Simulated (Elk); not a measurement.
## YbS: near-edge spectrum at the S L2,3 edge

```
Yb S
1.0
     0.00000    2.83190    2.83190
     2.83190    0.00000    2.83190
     2.83190    2.83190    0.00000
Yb S
1 1
Direct
  0.50000 0.50000 0.50000
  0.00000 0.00000 0.00000
```

Atoms are numbered in the order listed.

The cell is the one relaxed in the Materials Project (mp-1820), not relaxed further here; entries there can be hypothetical.

Where the f shell is localised, expect the real compound to differ from this run without U.

All numbers below come from Elk 11.2.3 with local patches, DFT, PBE, all-electron APW+lo, Dirac cores, scalar-relativistic bands with second-variational spin-orbit coupling.


The S 2p shell is put among the bands by a local orbital, and Im ε is summed over dipole transitions between independent particles: no core hole and no many-body shifts, Lorentzian width 0.27 eV, then smoothed by a Gaussian of σ = 0.45 eV. The mean is that of the xx, yy and zz components. Energies count from the threshold (the core level to the lowest empty state), 151 eV on the Kohn–Sham scale; measured edges lie higher. Transitions from the deeper spin–orbit partner start 1.3 eV higher, and overlap the range shown. Heights depend on the basis, and the smearing of the occupations adds weight just under the threshold. Peak positions grow less certain, by 1 to 2 eV, past some 12 eV over an onset, and fine ripples come from the finite k mesh.

Question: Where do the distinct peaks (prominence of 5 units or more within the range shown) of the orientation-averaged spectrum lie (height, with the largest as 100)?

Answer: 3.7 eV (83), 9.5 eV (47), 13.0 eV (100).

Question: Tabulate the spectrum, scaled to 100 at the maximum of the mean.

Answer: 
| E − threshold (eV) | mean |
| --- | --- |
| -1.4 | 5 |
| -0.9 | 6 |
| -0.3 | 9 |
| 0.3 | 16 |
| 0.9 | 27 |
| 1.5 | 42 |
| 2.1 | 58 |
| 2.7 | 74 |
| 3.3 | 82 |
| 3.9 | 82 |
| 4.5 | 80 |
| 5.1 | 78 |
| 5.7 | 68 |
| 6.3 | 56 |
| 6.9 | 45 |
| 7.5 | 38 |
| 8.1 | 39 |
| 8.6 | 43 |
| 9.2 | 46 |
| 9.8 | 46 |
| 10.4 | 42 |
| 11.0 | 43 |
| 11.6 | 59 |
| 12.2 | 84 |
| 12.8 | 99 |
| 13.4 | 97 |
| 14.0 | 88 |
| 14.6 | 79 |
| 15.2 | 66 |
| 15.8 | 60 |
| 16.4 | 62 |
| 17.0 | 66 |
| 17.5 | 71 |

Time and hardware: the Elk run behind this (2 atoms in its input) took 5.1 min on one thread (processor not recorded).
